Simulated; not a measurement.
**Co3Mo: which magnetic state does the SCF reach?**

Is Co3Mo magnetic at this level, in which order, and do all starts find it? Single-point runs from several starts follow. System: Co3Mo, the deposited crystal structure (space group P6_3/mmc); the cell holds 8 atoms. Source: COD entry 2310283, which need not be the ambient phase.

Method: DFT PBE, PAW, plane waves, scalar-relativistic.

## (1) Starting point

Symmetry: P6_3/mmc, No. 194, hexagonal system. The conventional cell has a = 5.125 Å, b = 5.125 Å, c = 4.112 Å, α = 90.00°, β = 90.00°, γ = 120.00°. Mo (site symmetry -6m2) has 12 Co at 2.55 to 2.56 Å as nearest neighbours. Around Co (site symmetry mm2) lie 8 Co at 2.50 to 2.62 Å and 4 Mo at 2.55 to 2.56 Å.

As a file:

```
Mo Co
1.0
     5.12450    0.00000    0.00000
    -2.56225    4.43795    0.00000
     0.00000    0.00000    4.11250
Mo Co
2 6
Direct
  0.33333 0.66667 0.25000
  0.66667 0.33333 0.75000
  0.83730 0.67460 0.25000
  0.16270 0.83730 0.75000
  0.32540 0.16270 0.25000
  0.16270 0.32540 0.75000
  0.83730 0.16270 0.25000
  0.67460 0.83730 0.75000
```

In tables a label like Co8 counts atoms in the order of input.yaml; a structure file may count by element.

First come: parallel moments, plain SCF; opposed moments ++-+--+-, plain SCF; no spin polarisation; spin on, no moments given (the program may seed its own), plain SCF; opposed moments ++------, plain SCF. Further starts follow from what these give.

“Plain SCF” means no search for lower states. 

The total moment includes the space between the atomic spheres.

## (2) Parallel moments, plain SCF

File input.yaml:

```yaml
crystal:
  lattice:
    - [5.12450122, 0.0, 0.0]
    - [-2.56225061, 4.43794824, 0.0]
    - [0.0, 0.0, 4.1125]
  atoms:
    - { symbol: Mo, position: [0.33333333, 0.66666667, 0.25], spin: 2.0 }
    - { symbol: Mo, position: [0.66666667, 0.33333333, 0.75], spin: 2.0 }
    - { symbol: Co, position: [0.8373, 0.6746, 0.25], spin: 3.0 }
    - { symbol: Co, position: [0.1627, 0.8373, 0.75], spin: 3.0 }
    - { symbol: Co, position: [0.3254, 0.1627, 0.25], spin: 3.0 }
    - { symbol: Co, position: [0.1627, 0.3254, 0.75], spin: 3.0 }
    - { symbol: Co, position: [0.8373, 0.1627, 0.25], spin: 3.0 }
    - { symbol: Co, position: [0.6746, 0.8373, 0.75], spin: 3.0 }
magnetization:
  spin_polarized: true
hamiltonian:
  xc: pbe
  pseudopotentials: { kind: paw }
basis:
  ecutwfc: 420
kpoints:
  mp_grid: { grid: [5, 5, 5] }
scf:
  occupations: { method: fermi_dirac, width: 0.1 }
  lower_state_search: "off"
output:
  forces: true
  stress: true
```

The program printed, shortened:

```text
[...]
Pseudopotentials: kind: paw
Pseudopotential: Mo, paw, valence charge 14, recommended cutoff 420 eV (normal), Mo.paw
Pseudopotential: Co, paw, valence charge 17, recommended cutoff 420 eV (normal), Co.paw
Functional definition: PBE
[...]
Crystal: 8 atoms, lattice volume = 93.528 Å³
Basis set: ecut = 420 eV, 1843 PW (Γ), exchange–correlation on 72×72×60 points (8 copies of the dense FFT grid, shifted against one another)
Bands: 92, of which v1, the nominal top of the filled ones, is band 65 counted from 1 (64 counted from 0)
Symmetry: 24 space group operations
Space group: P63/mmc (ITA 194), of the structure as read, at distance tolerance 4.5e-5 Å
Magnetic group: BNS 194.263 (UNI 1493), of the structure as read, at distance tolerance 4.5e-5 Å
k-points: 15 of 125
[...]
Starting moments: Σ|m| = 22 μB on 8 of 8 sites
[...]
SCF iter   1: F=—  HF=-40670.228946 eV  |F-HF|=—  |Δ(HF+E_count)|=         —  Δρ=2.51e-1 (↑1.85e-1 ↓2.51e-1)  dr2=5.63e1  dr2_m=3.42e1  M=6.419 μB ∫|m|=6.988 μB  β_m=0.30  ethr=3.10e-3  ⟨swp⟩=5.3  Hψ=8859  notcnv=0  defer=60
[...]
spin=Collinear: Kerker preconditioning applied to the charge; magnetization (m = ρ↑ − ρ↓) channel mixes plain (no charge-response kernel on spin).
[...]
spin-set hold released at iteration 8 (site moments contracting): the magnetisation degrees of freedom join the quasi-Newton model from the next iteration; the mixer history was flushed
[...]
SCF iter  21: F=-40669.526365 eV  HF=-40669.526365 eV  |F-HF|=2.87e-9  |Δ(HF+E_count)|=   2.98e-8  Δρ=1.11e-6 (↑1.11e-6 ↓7.38e-7)  dr2=3.15e-9  dr2_m=2.40e-10  M=1.421 μB ∫|m|=2.266 μB  ethr=7.69e-11  ⟨swp⟩=2.4  Hψ=7743  notcnv=0
WARN: the starting moments were not kept: 2 of 8 ended reversed and 6 kept their direction, counting a site from 0.1 of the cell's largest site moment. The largest reversed, site 1 (counted from 0, in the order of the report's site_moments_mub), started with +2.0 μB and closes at -1.2e-1 [...]
SCF converged after 21 iterations
Magnetization: 1.4209 μB (65.7104 up, 64.2896 down)
Absolute magnetization: 2.2664 μB (∫|ρ↑−ρ↓|, with the PAW one-centre terms)
Spin contamination: 0.0546 ħ² per cell (⟨S²⟩ above its minimum at these occupations)
[...]
Free energy (F): -40669.526365 eV
[...]
E sigma→0 (E₀):  -40669.401054 eV
Entropy (-TS):   -0.250623 eV (-31.328 meV/atom)
Fermi energy:    20.083447 eV
[...]
--- Forces (eV/Å), atoms counted from 1 ---
  atom   1  Mo     0.00000000    -0.00000000     0.00000000
  atom   2  Mo     0.00000000     0.00000000     0.00000000
  atom   3  Co     0.00000000     0.08051615     0.00000000
  atom   4  Co    -0.06972903     0.04025807     0.00000000
  atom   5  Co    -0.06972903    -0.04025807     0.00000000
  atom   6  Co     0.00000000    -0.08051615     0.00000000
  atom   7  Co     0.06972903    -0.04025807     0.00000000
  atom   8  Co     0.06972903     0.04025807     0.00000000
[...]
--- Stress (GPa, compression-positive) ---
       -3.655146      -0.000000       0.000000
        0.000000      -3.655146       0.000000
        0.000000       0.000000      -4.546913
  P = ⅓ Tr σ = -3.9524 GPa (-39.524 kbar)
```

Wall time 17 s (2 threads of an Arm CPU, shared host); peak memory 0.52 GiB.

Result: ferrimagnetic (magnetic neighbours of Co4 with a moment over 0.3 of its own that point the other way: 4 of 10 at 2.50 Å, 0 of 2 at 2.62 Å), site moments Mo1 -0.12, Mo2 -0.12, Co3 0.30, Co4 0.30, Co5 0.30, Co6 0.30, Co7 0.30, Co8 0.30 μB, total 1.42 μB per cell, no gap on the k-mesh.

## (3) Opposed moments ++-+--+-, plain SCF

File input.yaml:

```yaml
crystal:
  lattice:
    - [5.12450122, 0.0, 0.0]
    - [-2.56225061, 4.43794824, 0.0]
    - [0.0, 0.0, 4.1125]
  atoms:
    - { symbol: Mo, position: [0.33333333, 0.66666667, 0.25], spin: 2.0 }
    - { symbol: Mo, position: [0.66666667, 0.33333333, 0.75], spin: 2.0 }
    - { symbol: Co, position: [0.8373, 0.6746, 0.25], spin: -3.0 }
    - { symbol: Co, position: [0.1627, 0.8373, 0.75], spin: 3.0 }
    - { symbol: Co, position: [0.3254, 0.1627, 0.25], spin: -3.0 }
    - { symbol: Co, position: [0.1627, 0.3254, 0.75], spin: -3.0 }
    - { symbol: Co, position: [0.8373, 0.1627, 0.25], spin: 3.0 }
    - { symbol: Co, position: [0.6746, 0.8373, 0.75], spin: -3.0 }
magnetization:
  spin_polarized: true
hamiltonian:
  xc: pbe
  pseudopotentials: { kind: paw }
basis:
  ecutwfc: 420
kpoints:
  mp_grid: { grid: [5, 5, 5] }
scf:
  occupations: { method: fermi_dirac, width: 0.1 }
  lower_state_search: "off"
output:
  forces: true
  stress: true
```

The program printed, shortened:

```text
[... 12 lines as in an earlier run ...]
Symmetry: 8 space group operations
Space group: Cmcm (ITA 63), of the structure as read, at distance tolerance 4.5e-5 Å
Magnetic group: BNS 63.457 (UNI 555), of the structure as read, at distance tolerance 4.5e-5 Å
k-points: 27 of 125
[... 6 lines as in an earlier run ...]
Starting moments: Σ|m| = 22 μB on 8 of 8 sites
[... 2 lines as in an earlier run ...]
SCF iter   1: F=—  HF=-40671.875821 eV  |F-HF|=—  |Δ(HF+E_count)|=         —  Δρ=2.25e-1 (↑2.25e-1 ↓1.96e-1)  dr2=5.55e1  dr2_m=3.06e1  M=-1.942 μB ∫|m|=8.218 μB  β_m=0.30  ethr=3.10e-3  ⟨swp⟩=4.7  Hψ=15923  notcnv=0  defer=306
[...]
[... 1 line as in an earlier run ...]
[...]
spin-set hold released at iteration 11 (site moments contracting): the magnetisation degrees of freedom join the quasi-Newton model from the next iteration; the mixer history was flushed
[...]
SCF iter  28: F=-40669.526365 eV  HF=-40669.526365 eV  |F-HF|=7.35e-9  |Δ(HF+E_count)|=   2.87e-9  Δρ=2.10e-6 (↑1.67e-6 ↓2.10e-6)  dr2=8.54e-9  dr2_m=6.58e-10  M=-1.421 μB ∫|m|=2.265 μB  ethr=2.93e-11  ⟨swp⟩=2.0  Hψ=11967  notcnv=0
[...]
SCF converged after 28 iterations
Magnetization: -1.4206 μB (64.2897 up, 65.7103 down)
Absolute magnetization: 2.2660 μB (∫|ρ↑−ρ↓|, with the PAW one-centre terms)
Spin contamination: 0.0546 ħ² per cell (⟨S²⟩ above its minimum at these occupations)
[...]
Free energy (F): -40669.526365 eV
[...]
E sigma→0 (E₀):  -40669.401049 eV
Entropy (-TS):   -0.250633 eV (-31.329 meV/atom)
Fermi energy:    20.083451 eV
[... 30 lines left out: energy terms, forces, stress ...]
```

Run time: 40 s. Hardware: 2 threads of an Arm CPU, shared host; peak memory 0.65 GiB.

Nothing new: the 28 iterations lead to the state found in step 2 (ferrimagnetic).

## (4) No spin polarisation

File input.yaml:

```yaml
crystal:
  lattice:
    - [5.12450122, 0.0, 0.0]
    - [-2.56225061, 4.43794824, 0.0]
    - [0.0, 0.0, 4.1125]
  atoms:
    - { symbol: Mo, position: [0.33333333, 0.66666667, 0.25] }
    - { symbol: Mo, position: [0.66666667, 0.33333333, 0.75] }
    - { symbol: Co, position: [0.8373, 0.6746, 0.25] }
    - { symbol: Co, position: [0.1627, 0.8373, 0.75] }
    - { symbol: Co, position: [0.3254, 0.1627, 0.25] }
    - { symbol: Co, position: [0.1627, 0.3254, 0.75] }
    - { symbol: Co, position: [0.8373, 0.1627, 0.25] }
    - { symbol: Co, position: [0.6746, 0.8373, 0.75] }
hamiltonian:
  xc: pbe
  pseudopotentials: { kind: paw }
basis:
  ecutwfc: 420
kpoints:
  mp_grid: { grid: [5, 5, 5] }
scf:
  occupations: { method: fermi_dirac, width: 0.1 }
  lower_state_search: "off"
output:
  forces: true
  stress: true
```

The program printed, shortened:

```text
[... 11 lines as in an earlier run ...]
Bands: 78, of which v1, the nominal top of the filled ones, is band 65 counted from 1 (64 counted from 0)
[... 8 lines as in an earlier run ...]
[...]
[... 2 lines as in an earlier run ...]
SCF iter   1: F=—  HF=-40669.516652 eV  |F-HF|=—  |Δ(HF+E_count)|=         —  Δρ=7.96e-3  dr2=4.33e-2  ethr=1.77e-3  ⟨swp⟩=5.6  Hψ=3607  notcnv=0
[...]
SCF iter   7: F=-40669.521913 eV  HF=-40669.521913 eV  |F-HF|=1.71e-8  |Δ(HF+E_count)|=   8.30e-9  Δρ=5.55e-6  dr2=2.37e-8  ethr=7.69e-11  ⟨swp⟩=4.0  Hψ=3589  notcnv=0
[...]
SCF converged after 7 iterations
Free energy (F): -40669.521913 eV
[...]
E sigma→0 (E₀):  -40669.383263 eV
Entropy (-TS):   -0.277300 eV (-34.662 meV/atom)
Fermi energy:    20.080280 eV
[...]
--- Forces (eV/Å), atoms counted from 1 ---
  atom   1  Mo    -0.00000000    -0.00000000     0.00000000
  atom   2  Mo     0.00000000     0.00000000     0.00000000
  atom   3  Co     0.00000000     0.10035635     0.00000000
  atom   4  Co    -0.08691115     0.05017817     0.00000000
  atom   5  Co    -0.08691115    -0.05017817     0.00000000
  atom   6  Co     0.00000000    -0.10035635     0.00000000
  atom   7  Co     0.08691115    -0.05017817     0.00000000
  atom   8  Co     0.08691115     0.05017817     0.00000000
[...]
--- Stress (GPa, compression-positive) ---
       -3.905899       0.000000       0.000000
        0.000000      -3.905899       0.000000
        0.000000       0.000000      -5.237056
  P = ⅓ Tr σ = -4.3496 GPa (-43.496 kbar)
```

It took 3.5 s on 2 threads of an Arm CPU, shared host; peak memory 0.44 GiB.

Result: non-magnetic (no spin polarisation), no gap on the k-mesh. Against step 2, the lowest until now, it is 0.6 meV/atom higher.

## (5) Spin on, no moments given (the program may seed its own), plain SCF

Edit input.yaml of step 4 so:

```diff
@@ -27 +27,3 @@
   stress: true
+magnetization:
+  spin_polarized: true
```

The program printed, shortened:

```text
band count auto-derived: 86 (N_el = 130.0; filled up to band 65; 78 by the electrons, moments and atoms)
[... 11 lines as in an earlier run ...]
Bands: 86, of which v1, the nominal top of the filled ones, is band 65 counted from 1 (64 counted from 0)
[... 8 lines as in an earlier run ...]
[...]
[... 2 lines as in an earlier run ...]
SCF iter   1: F=—  HF=-40686.881547 eV  |F-HF|=—  |Δ(HF+E_count)|=         —  Δρ=1.66e-1 (↑1.66e-1 ↓1.66e-1)  dr2=1.45e2  dr2_m=0.00e0  M=0.000 μB ∫|m|=0.000 μB  β_m=0.30  ethr=3.10e-3  ⟨swp⟩=4.5  Hψ=3884  notcnv=0  defer=75
[...]
[... 1 line as in an earlier run ...]
[...]
SCF iter  21: F=-40669.526365 eV  HF=-40669.526365 eV  |F-HF|=2.26e-9  |Δ(HF+E_count)|=   1.80e-9  Δρ=8.83e-7 (↑8.45e-7 ↓8.83e-7)  dr2=2.53e-9  dr2_m=1.18e-10  M=1.421 μB ∫|m|=2.266 μB  ethr=3.35e-11  ⟨swp⟩=2.0  Hψ=7540  notcnv=0
[...]
SCF converged after 21 iterations
Magnetization: 1.4210 μB (65.7105 up, 64.2895 down)
Absolute magnetization: 2.2665 μB (∫|ρ↑−ρ↓|, with the PAW one-centre terms)
Spin contamination: 0.0546 ħ² per cell (⟨S²⟩ above its minimum at these occupations)
[...]
Free energy (F): -40669.526365 eV
[...]
E sigma→0 (E₀):  -40669.401056 eV
Entropy (-TS):   -0.250620 eV (-31.327 meV/atom)
Fermi energy:    20.083450 eV
[... 30 lines left out: energy terms, forces, stress ...]
```

Wall time 17 s (2 threads of an Arm CPU, shared host); peak memory 0.52 GiB.

Nothing new: the 21 iterations lead to the state found in step 2 (ferrimagnetic).

## (6) Opposed moments ++------, plain SCF

File input.yaml:

```yaml
crystal:
  lattice:
    - [5.12450122, 0.0, 0.0]
    - [-2.56225061, 4.43794824, 0.0]
    - [0.0, 0.0, 4.1125]
  atoms:
    - { symbol: Mo, position: [0.33333333, 0.66666667, 0.25], spin: 2.0 }
    - { symbol: Mo, position: [0.66666667, 0.33333333, 0.75], spin: 2.0 }
    - { symbol: Co, position: [0.8373, 0.6746, 0.25], spin: -3.0 }
    - { symbol: Co, position: [0.1627, 0.8373, 0.75], spin: -3.0 }
    - { symbol: Co, position: [0.3254, 0.1627, 0.25], spin: -3.0 }
    - { symbol: Co, position: [0.1627, 0.3254, 0.75], spin: -3.0 }
    - { symbol: Co, position: [0.8373, 0.1627, 0.25], spin: -3.0 }
    - { symbol: Co, position: [0.6746, 0.8373, 0.75], spin: -3.0 }
magnetization:
  spin_polarized: true
hamiltonian:
  xc: pbe
  pseudopotentials: { kind: paw }
basis:
  ecutwfc: 420
kpoints:
  mp_grid: { grid: [5, 5, 5] }
scf:
  occupations: { method: fermi_dirac, width: 0.1 }
  lower_state_search: "off"
output:
  forces: true
  stress: true
```

The program printed, shortened:

```text
[... 22 lines as in an earlier run ...]
Starting moments: Σ|m| = 22 μB on 8 of 8 sites
[... 2 lines as in an earlier run ...]
SCF iter   1: F=—  HF=-40671.774558 eV  |F-HF|=—  |Δ(HF+E_count)|=         —  Δρ=2.69e-1 (↑2.69e-1 ↓1.32e-1)  dr2=5.41e1  dr2_m=3.13e1  M=-4.550 μB ∫|m|=8.736 μB  β_m=0.30  ethr=3.10e-3  ⟨swp⟩=5.1  Hψ=8869  notcnv=0  defer=93
[...]
[... 1 line as in an earlier run ...]
[...]
spin-set hold released at iteration 7 (site moments contracting): the magnetisation degrees of freedom join the quasi-Newton model from the next iteration; the mixer history was flushed
[...]
SCF iter  19: F=-40669.526365 eV  HF=-40669.526365 eV  |F-HF|=2.40e-10  |Δ(HF+E_count)|=   2.22e-7  Δρ=2.19e-6 (↑1.94e-6 ↓2.19e-6)  dr2=8.79e-10  dr2_m=2.71e-9  M=-1.420 μB ∫|m|=2.265 μB  ethr=1.07e-11  ⟨swp⟩=4.0  Hψ=7892  notcnv=0
[...]
SCF converged after 19 iterations
Magnetization: -1.4204 μB (64.2898 up, 65.7102 down)
Absolute magnetization: 2.2656 μB (∫|ρ↑−ρ↓|, with the PAW one-centre terms)
Spin contamination: 0.0546 ħ² per cell (⟨S²⟩ above its minimum at these occupations)
[...]
Free energy (F): -40669.526365 eV
[...]
E sigma→0 (E₀):  -40669.401044 eV
Entropy (-TS):   -0.250642 eV (-31.330 meV/atom)
Fermi energy:    20.083447 eV
[... 30 lines left out: energy terms, forces, stress ...]
```

Wall time 17 s (2 threads of an Arm CPU, shared host); peak memory 0.53 GiB.

Nothing new: the 19 iterations lead to the state found in step 2 (ferrimagnetic).

## (7) Parallel moments scaled by 0.1, plain SCF

File input.yaml:

```yaml
crystal:
  lattice:
    - [5.12450122, 0.0, 0.0]
    - [-2.56225061, 4.43794824, 0.0]
    - [0.0, 0.0, 4.1125]
  atoms:
    - { symbol: Mo, position: [0.33333333, 0.66666667, 0.25], spin: 0.2 }
    - { symbol: Mo, position: [0.66666667, 0.33333333, 0.75], spin: 0.2 }
    - { symbol: Co, position: [0.8373, 0.6746, 0.25], spin: 0.3 }
    - { symbol: Co, position: [0.1627, 0.8373, 0.75], spin: 0.3 }
    - { symbol: Co, position: [0.3254, 0.1627, 0.25], spin: 0.3 }
    - { symbol: Co, position: [0.1627, 0.3254, 0.75], spin: 0.3 }
    - { symbol: Co, position: [0.8373, 0.1627, 0.25], spin: 0.3 }
    - { symbol: Co, position: [0.6746, 0.8373, 0.75], spin: 0.3 }
magnetization:
  spin_polarized: true
hamiltonian:
  xc: pbe
  pseudopotentials: { kind: paw }
basis:
  ecutwfc: 420
kpoints:
  mp_grid: { grid: [5, 5, 5] }
scf:
  occupations: { method: fermi_dirac, width: 0.1 }
  lower_state_search: "off"
output:
  forces: true
  stress: true
```

The program printed, shortened:

```text
[... 11 lines as in an earlier run ...]
Bands: 80, of which v1, the nominal top of the filled ones, is band 65 counted from 1 (64 counted from 0)
[... 10 lines as in an earlier run ...]
Starting moments: Σ|m| = 2.2 μB on 8 of 8 sites
[... 2 lines as in an earlier run ...]
SCF iter   1: F=—  HF=-40679.445882 eV  |F-HF|=—  |Δ(HF+E_count)|=         —  Δρ=1.18e-1 (↑1.14e-1 ↓1.18e-1)  dr2=7.89e1  dr2_m=1.18e-1  M=1.047 μB ∫|m|=1.188 μB  β_m=0.30  ethr=3.10e-3  ⟨swp⟩=5.1  Hψ=6861  notcnv=0  defer=11
[...]
[... 1 line as in an earlier run ...]
[...]
spin-set hold released at iteration 8 (site moments contracting): the magnetisation degrees of freedom join the quasi-Newton model from the next iteration; the mixer history was flushed
[...]
SCF iter  25: F=-40669.526365 eV  HF=-40669.526365 eV  |F-HF|=2.36e-9  |Δ(HF+E_count)|=   4.87e-9  Δρ=1.39e-6 (↑1.39e-6 ↓7.04e-7)  dr2=3.04e-9  dr2_m=3.01e-10  M=1.421 μB ∫|m|=2.266 μB  ethr=2.13e-11  ⟨swp⟩=1.9  Hψ=5785  notcnv=0
[...]
SCF converged after 25 iterations
an eigenvalue changed by more than its tolerance at an iteration that met the thresholds in force, so the SCF went on 1 time: the last check found none over its tolerance
Magnetization: 1.4210 μB (65.7105 up, 64.2895 down)
Absolute magnetization: 2.2667 μB (∫|ρ↑−ρ↓|, with the PAW one-centre terms)
Spin contamination: 0.0546 ħ² per cell (⟨S²⟩ above its minimum at these occupations)
[...]
Free energy (F): -40669.526365 eV
[...]
E sigma→0 (E₀):  -40669.401056 eV
Entropy (-TS):   -0.250618 eV (-31.327 meV/atom)
Fermi energy:    20.083462 eV
[... 30 lines left out: energy terms, forces, stress ...]
```

Run time: 21 s. Hardware: 2 threads of an Arm CPU, shared host; peak memory 0.52 GiB.

This is the state of step 2 again (ferrimagnetic), after 25 iterations.

## (8) Moments ++++++++ scaled by 0.65, plain SCF

File input.yaml:

```yaml
crystal:
  lattice:
    - [5.12450122, 0.0, 0.0]
    - [-2.56225061, 4.43794824, 0.0]
    - [0.0, 0.0, 4.1125]
  atoms:
    - { symbol: Mo, position: [0.33333333, 0.66666667, 0.25], spin: 1.3 }
    - { symbol: Mo, position: [0.66666667, 0.33333333, 0.75], spin: 1.3 }
    - { symbol: Co, position: [0.8373, 0.6746, 0.25], spin: 1.95 }
    - { symbol: Co, position: [0.1627, 0.8373, 0.75], spin: 1.95 }
    - { symbol: Co, position: [0.3254, 0.1627, 0.25], spin: 1.95 }
    - { symbol: Co, position: [0.1627, 0.3254, 0.75], spin: 1.95 }
    - { symbol: Co, position: [0.8373, 0.1627, 0.25], spin: 1.95 }
    - { symbol: Co, position: [0.6746, 0.8373, 0.75], spin: 1.95 }
magnetization:
  spin_polarized: true
hamiltonian:
  xc: pbe
  pseudopotentials: { kind: paw }
basis:
  ecutwfc: 420
kpoints:
  mp_grid: { grid: [5, 5, 5] }
scf:
  occupations: { method: fermi_dirac, width: 0.1 }
  lower_state_search: "off"
output:
  forces: true
  stress: true
```

The program printed, shortened:

```text
[... 11 lines as in an earlier run ...]
Bands: 87, of which v1, the nominal top of the filled ones, is band 65 counted from 1 (64 counted from 0)
[... 10 lines as in an earlier run ...]
Starting moments: Σ|m| = 14.3 μB on 8 of 8 sites
[... 2 lines as in an earlier run ...]
SCF iter   1: F=—  HF=-40675.710730 eV  |F-HF|=—  |Δ(HF+E_count)|=         —  Δρ=2.08e-1 (↑1.31e-1 ↓2.08e-1)  dr2=7.02e1  dr2_m=1.60e1  M=3.425 μB ∫|m|=4.575 μB  β_m=0.30  ethr=3.10e-3  ⟨swp⟩=5.5  Hψ=8076  notcnv=0  defer=38
[...]
[... 1 line as in an earlier run ...]
[...]
spin-set hold released at iteration 7 (site moments contracting): the magnetisation degrees of freedom join the quasi-Newton model from the next iteration; the mixer history was flushed
[...]
SCF iter  18: F=-40669.526365 eV  HF=-40669.526365 eV  |F-HF|=8.58e-9  |Δ(HF+E_count)|=   3.09e-7  Δρ=2.98e-6 (↑2.26e-6 ↓2.98e-6)  dr2=1.16e-8  dr2_m=3.04e-9  M=1.421 μB ∫|m|=2.266 μB  ethr=6.24e-12  ⟨swp⟩=4.0  Hψ=7763  notcnv=0
WARN: the starting moments were not kept: 2 of 8 ended reversed and 6 kept their direction, counting a site from 0.1 of the cell's largest site moment. The largest reversed, site 0 (counted from 0, in the order of the report's site_moments_mub), started with +1.3 μB and closes at -1.2e-1 [...]
SCF converged after 18 iterations
Magnetization: 1.4214 μB (65.7107 up, 64.2893 down)
Absolute magnetization: 2.2671 μB (∫|ρ↑−ρ↓|, with the PAW one-centre terms)
Spin contamination: 0.0546 ħ² per cell (⟨S²⟩ above its minimum at these occupations)
[...]
Free energy (F): -40669.526365 eV
[...]
E sigma→0 (E₀):  -40669.401063 eV
Entropy (-TS):   -0.250604 eV (-31.326 meV/atom)
Fermi energy:    20.083446 eV
[... 30 lines left out: energy terms, forces, stress ...]
```

Run time: 16 s. Hardware: 2 threads of an Arm CPU, shared host; peak memory 0.52 GiB.

The run ends in the same state as step 2 (ferrimagnetic); it took 18 iterations.

(Continued in part 2 of 2.)
